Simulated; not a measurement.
The cell is the one relaxed in the Materials Project (mp-1271198), not relaxed further here; entries there can be hypothetical.

An input for Fe and the output that it gave: DFT, PBEsol, PAW with the program's default frozen-core files, scalar-relativistic.

Command: `dft run input.yaml --threads 1 --pin off --max-ram 3072MiB --backend cpu --events-out ev --progress --plain --runs-dir out` The run took 3.5 min on 1 thread of Arm Neoverse V1, on a shared host, peak memory 1.4 GiB.

```yaml
crystal:
  lattice:
    - [2.4153734936, 0.0, 0.0]
    - [1.2012560615, 2.3586740141, 0.0]
    - [0.0072576999, -0.0001609533, 4.2730867543]
  atoms:
    - { symbol: Fe, position: [0.86300463, 0.77051534, 0.7500009], spin: 3.0 }
    - { symbol: Fe, position: [0.13699537, 0.22948466, 0.2499991], spin: 3.0 }
magnetization:
  spin_polarized: true
kpoints:
  mp_grid: { grid: [19, 17, 10] }
  band_path:
    path:
      - [0.0, 0.0, 0.0]
      - [0.0, 0.0, 0.5]
      - [0.0, 0.5, 0.0]
      - [0.0, 0.0, 0.0]
      - [-0.5, 0.0, 0.0]
      - [-0.5, -0.5, -0.5]
      - [0.0, 0.0, 0.0]
      - [-0.5, -0.5, 0.0]
      - [-0.5, 0.0, -0.5]
    npoints: 14
scf:
  occupations: { method: fermi_dirac, width: 0.05 }
hamiltonian:
  xc: pbesol
  pseudopotentials: { kind: paw }
output:
  forces: true
  stress: true
  eigenvalues: true
  efg: { contact_densities: true }
  populations: true
  bader: true
  dos: { projected: true, de: 0.2, e_range: [-14, 8] }
  write_density: true
  write_potential: true
  elf: true
  volumetric_format: npy
```

Output:

```
Engine: dft
Pseudopotentials: kind: paw
Pseudopotential: Fe, paw, valence charge 16, recommended cutoff 420 eV (normal)
Functional definition: PBEsol
  exchange = pbesol_x
  correlation = pbesol_c
Crystal: 2 atoms, lattice volume = 24.344 Å³
Basis set: ecut = 420 eV, 467 PW (Γ), exchange–correlation on 36×36×60 points (8 copies of the dense FFT grid, shifted against one another)
Bands: 23, of which v1, the nominal top of the filled ones, is band 16 counted from 1 (15 counted from 0)
Symmetry: 2 space group operations
Space group: P-1 (ITA 2), of the structure as read, at distance tolerance 2.9e-5 Å
Magnetic group: BNS 2.4 (UNI 4), of the structure as read, at distance tolerance 2.9e-5 Å
k-points: 1616 of 3230
Non-local potential: Fe, projectors of the file, l = 0: 3, l = 1: 2, l = 2: 3, l = 3: 1
PAW form: soft (Blöchl's): semilocal exchange-correlation on the pseudo side does not see the compensation charge
PAW frozen core: Fe, regenerated for the run's functional, and the local potential with it (the file was generated under x = pbe(κ = 0.804, μ = 0.2195149727645171), c = pbe(β = 0.06672455060314922))
PAW one-centre angular grid: Fe, 590 points (default); XC on 64 Gauss nodes
Initial density: superposition of atomic densities (chi_scale 0.1, normalization cell)
Starting moments: Σ|m| = 6 μB on 2 of 2 sites
Initial wavefunctions: pseudopotential atomic-orbital guess
Functional: x = pbesol(κ = 0.804, μ = 0.12345679012345678), c = pbesol(β = 0.046)
SCF iter   1: F=—  HF=-8897.350055 eV  |F-HF|=—  |Δ(HF+E_count)|=         —  Δρ=1.07e-1 (↑1.07e-1 ↓4.33e-2)  dr2=2.56e0  dr2_m=6.01e-1  M=4.587 μB ∫|m|=4.642 μB  β_m=0.30  ethr=3.10e-3  ⟨swp⟩=4.7  Hψ=271648  notcnv=0
Mixer restart at iter 1: flushing history
preconditioner: auto → none  [metal: Δε(μ)=0.000 eV  Ē_g=8.186 eV  σ=0.050 eV  W_gap=0.00  n_scr=4 (ndim 8)  ℏωp=30.1 eV  f_vac=0.000  D(μ)=3.03/eV (n_scr^D=36)  sad-step TF]
SCF iter   2: F=—  HF=-8896.376376 eV  |F-HF|=—  |Δ(HF+E_count)|=   9.74e-1  Δρ=2.97e-2 (↑1.61e-2 ↓2.97e-2)  dr2=2.33e-1  dr2_m=5.49e-2  M=5.092 μB ∫|m|=5.167 μB  β_m=0.34  ethr=3.10e-3  ⟨swp⟩=2.9  Hψ=138793  notcnv=0  defer=4231
SCF iter   3: F=—  HF=-8896.648385 eV  |F-HF|=—  |Δ(HF+E_count)|=   2.72e-1  Δρ=1.88e-2 (↑1.88e-2 ↓1.50e-2)  dr2=1.57e-2  dr2_m=5.29e-2  M=5.202 μB ∫|m|=5.306 μB  β_m=0.56  ethr=7.28e-4  ⟨swp⟩=2.2  Hψ=105129  notcnv=0  defer=4232
SCF iter   4: F=—  HF=-8897.075936 eV  |F-HF|=—  |Δ(HF+E_count)|=   4.28e-1  Δρ=1.23e-2 (↑1.23e-2 ↓6.83e-3)  dr2=1.04e-2  dr2_m=1.77e-2  M=5.150 μB ∫|m|=5.285 μB  β_m=0.78  ethr=4.89e-5  ⟨swp⟩=2.7  Hψ=154463  notcnv=0  defer=4232
SCF iter   5: F=—  HF=-8897.222973 eV  |F-HF|=—  |Δ(HF+E_count)|=   1.47e-1  Δρ=1.01e-2 (↑1.01e-2 ↓1.29e-3)  dr2=1.86e-2  dr2_m=5.06e-3  M=5.125 μB ∫|m|=5.285 μB  β_m=0.83  ethr=3.26e-5  ⟨swp⟩=2.4  Hψ=135762  notcnv=0  defer=4268
SCF iter   6: F=—  HF=-8897.233440 eV  |F-HF|=—  |Δ(HF+E_count)|=   1.05e-2  Δρ=6.21e-4 (↑1.99e-4 ↓6.21e-4)  dr2=5.63e-5  dr2_m=2.31e-5  M=5.075 μB ∫|m|=5.243 μB  β_m=0.88  ethr=3.26e-5  ⟨swp⟩=2.2  Hψ=135490  notcnv=0  defer=4278
SCF iter   7: F=—  HF=-8897.233523 eV  |F-HF|=—  |Δ(HF+E_count)|=   8.30e-5  Δρ=1.56e-4 (↑1.56e-4 ↓1.44e-4)  dr2=6.16e-7  dr2_m=4.61e-6  M=5.075 μB ∫|m|=5.245 μB  β_m=0.94  ethr=1.76e-7  ⟨swp⟩=2.2  Hψ=103786  notcnv=0  defer=4270
SCF iter   8: F=—  HF=-8897.233526 eV  |F-HF|=—  |Δ(HF+E_count)|=   2.44e-6  Δρ=3.72e-5 (↑2.95e-5 ↓3.72e-5)  dr2=1.81e-7  dr2_m=2.13e-7  M=5.075 μB ∫|m|=5.245 μB  β_m=0.85  ethr=1.92e-9  ⟨swp⟩=2.0  Hψ=119965  notcnv=0  defer=4270
SCF iter   9: F=—  HF=-8897.233526 eV  |F-HF|=—  |Δ(HF+E_count)|=   1.34e-9  Δρ=2.07e-5 (↑1.36e-5 ↓2.07e-5)  dr2=1.46e-7  dr2_m=5.11e-8  M=5.075 μB ∫|m|=5.245 μB  β_m=0.65  ethr=5.67e-10  ⟨swp⟩=2.0  Hψ=98676  notcnv=0  defer=4270
SCF iter  10: F=-8897.233526 eV  HF=-8897.233526 eV  |F-HF|=2.80e-8  |Δ(HF+E_count)|=   1.79e-8  Δρ=8.27e-6 (↑6.62e-6 ↓8.27e-6)  dr2=4.05e-8  dr2_m=2.64e-9  M=5.075 μB ∫|m|=5.245 μB  ethr=3.13e-10  ⟨swp⟩=8.2  Hψ=441642  notcnv=0
SCF 1 converged in 10 iterations: F = -8897.233526 eV  dr2 = 4.05e-8
  greatest PAW one-centre occupation: 1.002 electrons in one spin orbital (limit 2), on the Fe atom at site 1 (counted from 0), in its partial waves of l = 1
NSCF: frozen V_eff on 113 k-points
SCF converged after 10 iterations
Magnetization: 5.0750 μB (18.5375 up, 13.4625 down)
Absolute magnetization: 5.2451 μB (∫|ρ↑−ρ↓|, with the PAW one-centre terms)
Spin contamination: 0.0764 ħ² per cell (⟨S²⟩ above its minimum at these occupations)
Per-site moments (μB) at R_I (Å): [(2.544815679884617, 0.99634156611), (2.5448156798846173, 0.99634156611)]
Free energy (F): -8897.233526 eV
Harris-Foulkes:  -8897.233526 eV  (|F-HF|=2.80e-8)
Internal energy: -8897.215506 eV  (E = F + TS)
E sigma→0 (E₀):  -8897.224516 eV
Entropy (-TS):   -0.018020 eV (-9.010 meV/atom)
Fermi energy:    17.077718 eV
--- Per-component energies (eV) ---
  E_band       = -467.220071
  E_kinetic    = 697.466167
  E_local      = -4310.707554  (includes V_loc(G=0)·N_el)
  E_nonlocal   = 443.785038
  E_hartree    = 1800.491660
  E_xc         = -232.489427
  E_vxc        = -300.532160  (∫ρ·V_xc dr)
  E_paw        = -2672.053871  (= ΣΔE_a)
  E_vpaw       = -598.232152  (= ΣTr[D̂ρ^β])
  E_aug_tail   = 0.001691  (compensation charges beyond the density's cutoff)
  E_ewald      = -4624.067613
  E_core_change = 0.358403  (= ΣΔE_core)
  E_smearing   = -0.018020  (= −TS)
  E_closure    = 0.000000  (closes the sum)
  Σ components = -8897.233526   (vs F -8897.233526, Δ=0.00e0)
--- Forces (eV/Å), atoms counted from 1 ---
  atom   1  Fe    -0.02705799     0.07220626     0.00019248
  atom   2  Fe     0.02705799    -0.07220626    -0.00019248
  max |Σ_I F_I| component: 0.00e0 eV/Å
--- Stress (GPa, compression-positive) ---
      -10.985579      -0.115592       0.059833
       -0.115590     -11.604310      -0.000097
        0.059831      -0.000101     -10.624768
  P = ⅓ Tr σ = -11.0716 GPa (-110.716 kbar)
--- PAW observables at the nuclei: V_zz in 10²¹ V/m², potentials from the cell's mean, atoms counted from 1 ---
  atom   1  Fe V_zz =    -0.536306   η = 0.4282   by run symmetry: allowed
            electrostatic potential = -3211.309379 V   contact ρ = 100350.776659 e/Å³   contact ρ_s (e/Å³): all electrons -4.356245, valence +2.055907
  atom   2  Fe V_zz =    -0.536306   η = 0.4282   by run symmetry: allowed
            electrostatic potential = -3211.309379 V   contact ρ = 100350.776659 e/Å³   contact ρ_s (e/Å³): all electrons -4.356245, valence +2.055907
--- Band table (eV; the first three rows and the last of 3232) ---
  k-point 0 ↑: bands = ["-70.8729", "-70.8209", "-37.1827", "-36.9497", "-36.8830", "-36.8680", "-36.7959", "-36.7870", "8.6101", "12.2136", "14.1661", "14.2401", "14.9591", "14.9689", "15.3347", "15.3886", "15.8755", "16.0920", "16.5780", "16.6407", "22.6781", "34.9468", "39.1192"]
  k-point 1 ↑: bands = ["-70.8716", "-70.8222", "-37.1753", "-36.9487", "-36.8845", "-36.8752", "-36.7957", "-36.7873", "8.7008", "12.1853", "14.1638", "14.2333", "14.9255", "15.0135", "15.3014", "15.3591", "15.9178", "16.1175", "16.2477", "16.6016", "23.1985", "35.0563", "38.3945"]
  k-point 2 ↑: bands = ["-70.8679", "-70.8259", "-37.1537", "-36.9465", "-36.8953", "-36.8888", "-36.7951", "-36.7879", "8.9691", "12.0708", "14.1668", "14.2152", "14.8307", "15.1128", "15.2316", "15.2895", "15.5668", "16.0135", "16.1748", "16.4886", "24.4975", "35.3666", "36.7070"]
  k-point 1615 ↓: bands = ["-67.8426", "-67.8138", "-34.3486", "-34.2980", "-34.1547", "-34.0837", "-34.0160", "-33.9743", "13.9731", "14.5821", "14.7350", "16.0612", "16.9659", "17.3936", "17.5808", "19.0951", "19.2187", "19.4859", "20.3564", "22.6625", "26.6068", "27.0503", "30.2292"]
--- Löwdin populations: 2 sites ---
  site symbol       q [e]    m [muB]
     0     Fe     15.7783     2.6013
     1     Fe     15.7783     2.6013
  spilling = 0.013855 (of n_electrons = 32.000000)
--- Bader charges: 2 sites ---
  site symbol  charge [e]  shift [e]    m [muB]
     0     Fe      0.0000     0.0000     2.5375
     1     Fe      0.0000     0.0000     2.5375
  estimated error of the sums over rays = 1.5e-4 e
```

The magnetic state is the one reached from the start moments; no search over orders was made, so it needn't be the ground state.
